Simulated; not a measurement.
# ZrPbO3 (Pm-3m): band structure with r2SCAN

Aim: the band structure of ZrPbO3 with r2SCAN.

All numbers are computed with an electronic-structure code; they aren't measurements. Logs are shortened: lines on timing, memory, paths and dates and some standing lists are left out, and cuts for length are marked.

## 1. Starting point

It takes space group Pm-3m (No. 221, cubic). Conventional cell: a = 4.209 Å, b = 4.209 Å, c = 4.209 Å, α = 90.00°, β = 90.00°, γ = 90.00°. Around Pb (site symmetry m-3m) lie 12 O at 2.98 Å. Around Zr (site symmetry m-3m) lie 6 O at 2.10 Å. O (site symmetry 4/mmm) is surrounded by 2 Zr at 2.10 Å.

The cell is a database's computed one.

## 2. Band structure, r2SCAN, spin-orbit coupling, no magnetisation

input.yaml

```yaml
crystal:
  lattice:
    - [4.208933, 0.0, 0.0]
    - [0.0, 4.208933, 0.0]
    - [0.0, 0.0, 4.208933]
  atoms:
    - { symbol: Pb, position: [0.5, 0.5, 0.5] }
    - { symbol: Zr, position: [0.0, 0.0, 0.0] }
    - { symbol: O, position: [0.0, 0.5, 0.0] }
    - { symbol: O, position: [0.0, 0.0, 0.5] }
    - { symbol: O, position: [0.5, 0.0, 0.0] }
hamiltonian:
  xc: r2scan
  pseudopotentials: { kind: paw_fr }
magnetization:
  noncollinear: true
  spin_orbit: true
kpoints:
  mp_grid: { grid: [5, 5, 5] }
  band_path:
    path:
      - [[0.0, 0.0, 0.0], [0.0, 0.5, 0.0], [0.5, 0.5, 0.0], [0.0, 0.0, 0.0], [0.5, 0.5, 0.5], [0.0, 0.5, 0.0]]
      - [[0.5, 0.5, 0.0], [0.5, 0.5, 0.5]]
    npoints: 14
scf:
  occupations: { method: fermi_dirac, width: 0.05 }
  n_extra_bands: 12
output:
  forces: true
  stress: true
  eigenvalues: true
  fatbands: true
```

Potentials or basis: built-in PAW.

On the command line:

```bash
$ dft run input.yaml --threads 2 --pin off --max-ram 5632MiB --backend cpu --events-out ev --progress --plain --runs-dir out
```

Log:

```text
Warning: RAYON_NUM_THREADS=2 ignored (pool sized by the plan → 2); use --threads N
scf.n_extra_bands = 12 over 44 filled bands (N_el = 44.0): the run solves 56 bands
Engine: dft, aarch64-unknown-linux-gnu
Pseudopotentials: kind: paw_fr
Pseudopotential: Pb, paw_fr, valence charge 14, recommended cutoff 500 eV (meta_gga), Pb.paw#standard-fr
Pseudopotential: Zr, paw_fr, valence charge 12, recommended cutoff 500 eV (meta_gga), Zr.paw#standard-fr
Pseudopotential: O, paw_fr, valence charge 6, recommended cutoff 500 eV (meta_gga), O.paw#standard-fr
Functional definition: r2SCAN
  parameter k0 = 0.174
  parameter k1 = 0.065
  parameter a1 = 4.9479
  exchange = r2scan_x(k0 = k0, k1 = k1, a1 = a1)
  correlation = r2scan_c
non-collinear run that drives no moment, with spin-orbit: no starting moment large enough to seed its density (crystal.atoms[].spin), no starting occupations that ask for one, no magnetisation constraint and no magnetic field, so the semilocal B_xc is pinned to zero
Crystal: 5 atoms, lattice volume = 74.562 Å³
Basis set: ecut = 500 eV, 1863 PW (Γ), exchange–correlation on 128×128×128 points (64 copies of the dense FFT grid, shifted against one another)
Bands: 56, of which v1, the nominal top of the filled ones, is band 44 counted from 1 (43 counted from 0)
Symmetry: 48 space group operations + 48 with time reversal
Magnetic group: BNS 221.93 (UNI 1595), of the structure as read, at distance tolerance 4.2e-5 Å
k-points: 10 of 125
Projection manifold: j_resolved (fully-relativistic pseudo-atomic orbitals)
Non-local potential: Pb, projectors of the file, l = 0: 2, l = 1: 4, l = 2: 4, l = 3: 4
Non-local potential: Zr, projectors of the file, l = 0: 3, l = 1: 4, l = 2: 4, l = 3: 4
Non-local potential: O, projectors of the file, l = 0: 2, l = 1: 4, l = 2: 2
PAW form: soft (Blöchl's): semilocal exchange-correlation on the pseudo side does not see the compensation charge
PAW frozen core: Pb, regenerated for the run's functional (the file was generated under x = pbe(κ = 0.804, μ = 0.2195149727645171), c = pbe(β = 0.06672455060314922))
PAW frozen core: Zr, regenerated for the run's functional (the file was generated under x = pbe(κ = 0.804, μ = 0.2195149727645171), c = pbe(β = 0.06672455060314922))
PAW frozen core: O, regenerated for the run's functional (the file was generated under x = pbe(κ = 0.804, μ = 0.2195149727645171), c = pbe(β = 0.06672455060314922))
PAW one-centre angular grid: Pb, 590 points (default); XC on 303 of its mesh's 2897 points in the sphere
PAW one-centre angular grid: Zr, 590 points (default); XC on 224 Gauss nodes
PAW one-centre angular grid: O, 302 points (default); XC on 160 Gauss nodes
Initial density: superposition of atomic densities (chi_scale 0.1, normalization cell, long waves kept (reshape's long-wave potential 0.00 eV rms))
Initial wavefunctions: pseudopotential atomic-orbital guess
Functional: x = r2scan, c = r2scan; τ floored in thin density (d = 2e-4 eV/Å³)
SCF iter   1: F=—  HF=-17789.299141 eV  |F-HF|=—  |Δ(HF+E_count)|=         —  Δρ=6.08e-2  dr2=4.59e0  dr2_τ=1.21e-1  dr2_m=0.00e0 (ungated)  ethr=3.10e-3  |M|=0.00e0 ∫|m|=0.00e0 μB  |m|>n=0.0e0 m-floor=0.0e0 τ_xc=0.0e0  β_m=0.30  ⟨swp⟩=6.5  Hψ=1332  notcnv=0
preconditioner: auto → Resta (q_TF=auto, 2.499 Å⁻¹)  ε∞=4.0  [insulator: Δε(μ)=3.462 eV  Ē_g=15.651 eV  σ=0.050 eV  W_gap=1.00  n_scr=18 (ndim 8)  ℏωp=27.2 eV  f_vac=0.000  D(μ)=0.00/eV (n_scr^D=0)  ε∞_Penn≈4.0]
spin=Noncollinear: Resta preconditioning applied to the charge; magnetization (m_x, m_y, m_z) channels mix plain (no charge-response kernel on spin).
SCF iter   2: F=—  HF=-17788.629087 eV  |F-HF|=—  |Δ(HF+E_count)|=   6.70e-1  Δρ=4.08e-2  dr2=2.04e0  dr2_τ=1.44e-2  dr2_m=0.00e0 (ungated)  ethr=3.10e-3  |M|=0.00e0 ∫|m|=0.00e0 μB  |m|>n=0.0e0 m-floor=0.0e0 τ_xc=0.0e0  β_m=0.53  ⟨swp⟩=2.3  Hψ=424  notcnv=0  defer=42
SCF iter   3: F=—  HF=-17788.271704 eV  |F-HF|=—  |Δ(HF+E_count)|=   3.57e-1  Δρ=1.36e-2  dr2=2.33e-1  dr2_τ=5.78e-3  dr2_m=0.00e0 (ungated)  ethr=3.10e-3  |M|=0.00e0 ∫|m|=0.00e0 μB  |m|>n=0.0e0 m-floor=0.0e0 τ_xc=0.0e0  β_m=0.59  ⟨swp⟩=3.3  Hψ=458  notcnv=0  defer=56
SCF iter   4: F=—  HF=-17788.241082 eV  |F-HF|=—  |Δ(HF+E_count)|=   3.06e-2  Δρ=4.23e-3  dr2=7.86e-3  dr2_τ=3.35e-4  dr2_m=0.00e0 (ungated)  ethr=5.30e-4  |M|=0.00e0 ∫|m|=0.00e0 μB  |m|>n=0.0e0 m-floor=0.0e0 τ_xc=0.0e0  β_m=0.76  ⟨swp⟩=3.2  Hψ=470  notcnv=0  defer=56
SCF iter   5: F=—  HF=-17788.242880 eV  |F-HF|=—  |Δ(HF+E_count)|=   1.80e-3  Δρ=8.99e-4  dr2=7.68e-4  dr2_τ=1.24e-5  dr2_m=0.00e0 (ungated)  ethr=1.79e-5  |M|=0.00e0 ∫|m|=0.00e0 μB  |m|>n=0.0e0 m-floor=0.0e0 τ_xc=0.0e0  β_m=0.88  ⟨swp⟩=2.0  Hψ=498  notcnv=0  defer=56
SCF iter   6: F=—  HF=-17788.242971 eV  |F-HF|=—  |Δ(HF+E_count)|=   9.12e-5  Δρ=1.96e-4  dr2=3.02e-5  dr2_τ=5.33e-7  dr2_m=0.00e0 (ungated)  ethr=1.75e-6  |M|=0.00e0 ∫|m|=0.00e0 μB  |m|>n=0.0e0 m-floor=0.0e0 τ_xc=0.0e0  β_m=0.93  ⟨swp⟩=2.0  Hψ=412  notcnv=0  defer=56
SCF iter   7: F=—  HF=-17788.243079 eV  |F-HF|=—  |Δ(HF+E_count)|=   1.08e-4  Δρ=4.60e-5  dr2=1.86e-6  dr2_τ=1.59e-8  dr2_m=0.00e0 (ungated)  ethr=6.86e-8  |M|=0.00e0 ∫|m|=0.00e0 μB  |m|>n=0.0e0 m-floor=0.0e0 τ_xc=0.0e0  β_m=0.96  ⟨swp⟩=2.4  Hψ=449  notcnv=0  defer=56
SCF iter   8: F=-17788.243079 eV  HF=-17788.243079 eV  |F-HF|=1.04e-8  |Δ(HF+E_count)|=   8.37e-8  Δρ=5.74e-6  dr2=2.33e-8  dr2_τ=2.08e-10  dr2_m=0.00e0 (ungated)  ethr=2.27e-10  |M|=0.00e0 ∫|m|=0.00e0 μB  |m|>n=0.0e0 m-floor=0.0e0 τ_xc=0.0e0  ⟨swp⟩=11.0  Hψ=1587  notcnv=0
SCF 1 converged in 8 iterations: F = -17788.243079 eV  dr2 = 2.33e-8
NSCF: frozen V_eff on 86 k-points
SCF converged after 8 iterations
Magnetization: |M| = 0.0000 μB,  M = (+0.0000, +0.0000, +0.0000) μB
Absolute magnetization: 0.0000 μB (∫|m|)
  site 0: m = (+0.0000, +0.0000, +0.0000) μB, |m| = 0.0000 μB  (R = 1.23 Å)
  site 1: m = (+0.0000, +0.0000, +0.0000) μB, |m| = 0.0000 μB  (R = 0.87 Å)
  site 2: m = (+0.0000, +0.0000, +0.0000) μB, |m| = 0.0000 μB  (R = 0.87 Å)
  site 3: m = (+0.0000, +0.0000, +0.0000) μB, |m| = 0.0000 μB  (R = 0.87 Å)
  site 4: m = (+0.0000, +0.0000, +0.0000) μB, |m| = 0.0000 μB  (R = 0.87 Å)
Free energy (F): -17788.243079 eV
Harris-Foulkes:  -17788.243079 eV  (|F-HF|=1.04e-8)
Internal energy: -17788.243079 eV  (E = F + TS)
E sigma→0 (E₀):  -17788.243079 eV
Fermi energy:    10.099085 eV
--- Per-component energies (eV) ---
  E_band       = -179.820818
  E_kinetic    = 1145.092955
  E_local      = -2567.540215  (includes V_loc(G=0)·N_el)
  E_nonlocal   = 567.780008
  E_hartree    = 915.871758
  E_xc         = -586.405805
  E_vxc        = -676.096657  (∫ρ·V_xc dr)
  E_paw        = -13840.084310  (= ΣΔE_a)
  E_vpaw       = -524.299227  (= ΣTr[D̂ρ^β])
  E_aug_tail   = 0.003037  (compensation charges beyond the density's cutoff)
  E_vtau       = 43.494957  (kinetic-family band-sum trace: ∫τ·v_τ [+ j·A + Jᵃ·Aᵃ] dr)
  E_ewald      = -3423.636094
  E_core_change = 0.675587  (= ΣΔE_core)
  E_smearing   = -0.000000  (= −TS)
  E_closure    = -0.000000  (closes the sum)
  Σ components = -17788.243079   (vs F -17788.243079, Δ=0.00e0)
--- Forces (eV/Å), atoms counted from 1 ---
  atom   1  Pb     0.00000000     0.00000000     0.00000000
  atom   2  Zr    -0.00000000     0.00000000    -0.00000000
  atom   3  O      0.00000000     0.00000000     0.00000000
  atom   4  O      0.00000000    -0.00000000     0.00000000
  atom   5  O      0.00000000    -0.00000000     0.00000000
  max |Σ_I F_I| component: 4.13e-29 eV/Å
--- Stress (GPa, compression-positive) ---
       -5.590063       0.000000       0.000000
        0.000000      -5.590063       0.000000
       -0.000000       0.000000      -5.590063
  P = ⅓ Tr σ = -5.5901 GPa (-55.901 kbar)
--- Band table (eV; the first three rows and the last of 10) ---
  k-point 0: bands = ["-39.8918", "-39.8918", "-18.4837", "-18.4837", "-16.7649", "-16.7649", "-16.7649", "-16.7649", "-9.1206", "-9.1206", "-9.1206", "-9.1206", "-8.8627", "-8.8627", "-8.3410", "-8.3410", "-8.3410", "-8.3410", "-6.4627", "-6.4627", "-6.4481", "-6.4481", "-6.4481", "-6.4481", "2.5517", "2.5517", "6.0788", "6.0788", "6.4068", "6.4068", "6.4068", "6.4068", "7.7850", "7.7850", "7.7850", "7.7850", "7.8005", "7.8005", "8.1513", "8.1513", "8.3058", "8.3058", "8.3058", "8.3058", "12.8641", "12.8641", "12.8641", "12.8641", "12.9596", "12.9596", "13.7151", "13.7151", "16.1448", "16.1448", "16.1448", "16.1448"]
  k-point 1: bands = ["-39.8907", "-39.8907", "-18.5078", "-18.5078", "-16.8364", "-16.8364", "-16.7628", "-16.7628", "-9.1069", "-9.1069", "-9.1046", "-9.1046", "-8.7391", "-8.7391", "-8.3426", "-8.3426", "-8.1124", "-8.1124", "-6.4684", "-6.4684", "-6.4632", "-6.4632", "-6.4420", "-6.4420", "2.2719", "2.2719", "6.1528", "6.1528", "6.3894", "6.3894", "6.4466", "6.4466", "7.5468", "7.5468", "7.5671", "7.5671", "7.6876", "7.6876", "7.7123", "7.7123", "8.1678", "8.1678", "8.2637", "8.2637", "12.9086", "12.9086", "12.9380", "12.9380", "13.5693", "13.5693", "13.5731", "13.5731", "15.0504", "15.0504", "15.9724", "15.9724"]
  k-point 2: bands = ["-39.8889", "-39.8889", "-18.5494", "-18.5494", "-16.9405", "-16.9405", "-16.7593", "-16.7593", "-9.0852", "-9.0852", "-9.0843", "-9.0843", "-8.6420", "-8.6420", "-8.3453", "-8.3453", "-7.6031", "-7.6031", "-6.4932", "-6.4932", "-6.4723", "-6.4723", "-6.4270", "-6.4270", "1.9010", "1.9010", "5.1556", "5.1556", "6.3253", "6.3253", "6.4678", "6.4678", "7.2067", "7.2067", "7.2739", "7.2739", "7.5914", "7.5914", "8.1897", "8.1897", "8.2709", "8.2709", "8.4094", "8.4094", "11.4635", "11.4635", "12.9356", "12.9356", "13.8256", "13.8256", "14.3769", "14.3769", "15.1028", "15.1028", "15.9683", "15.9683"]
  k-point 9: bands = ["-39.8831", "-39.8831", "-18.6580", "-18.6580", "-17.0262", "-17.0262", "-17.0257", "-17.0257", "-9.1052", "-9.1052", "-9.1037", "-9.1037", "-7.7539", "-7.7539", "-7.4943", "-7.4943", "-7.4478", "-7.4478", "-6.4023", "-6.4023", "-6.3883", "-6.3883", "-6.3426", "-6.3426", "2.3545", "2.3545", "4.5788", "4.5788", "4.7536", "4.7536", "5.1288", "5.1288", "5.1403", "5.1403", "5.4260", "5.4260", "5.5009", "5.5009", "8.5882", "8.5882", "8.6043", "8.6043", "8.6435", "8.6435", "12.8439", "12.8439", "14.5632", "14.5632", "15.0441", "15.0441", "15.8727", "15.8727", "15.9036", "15.9036", "15.9686", "15.9686"]
```

It took 79 s on 2 threads of Arm Neoverse V1, shared host; peak memory 0.88 GiB.

Results:

| Item | Value |
| --- | --- |
| Free energy | -17788.2431 eV |
| Pressure | -5.6 GPa |
| Band gap along the path | 2.36 eV, indirect (least direct gap 2.46 eV) |

Levels at the corners of the path, in eV from the valence-band top:
```tsv
point	band 40	band 41	band 42	band 43	band 44	band 45	band 46	band 47	band 48	band 49
Γ	-0.61	-0.46	-0.46	-0.46	-0.46	4.10	4.10	4.10	4.10	4.20
X	-0.56	-0.49	-0.49	-0.10	-0.10	2.36	2.36	4.18	4.18	5.00
M	-1.60	-0.93	-0.93	0.00	0.00	3.39	3.39	5.17	5.17	5.31
Γ	-0.61	-0.46	-0.46	-0.46	-0.46	4.10	4.10	4.10	4.10	4.20
R	-0.03	-0.02	-0.02	-0.02	-0.02	4.51	4.51	6.47	6.47	6.47
X	-0.56	-0.49	-0.49	-0.10	-0.10	2.36	2.36	4.18	4.18	5.00
M	-1.60	-0.93	-0.93	0.00	0.00	3.39	3.39	5.17	5.17	5.31
R	-0.03	-0.02	-0.02	-0.02	-0.02	4.51	4.51	6.47	6.47	6.47
```

Caveat: the PAW data sets come from PBE, with cores solved anew for the run's functional, which leaves a small shift of forces and pressure.
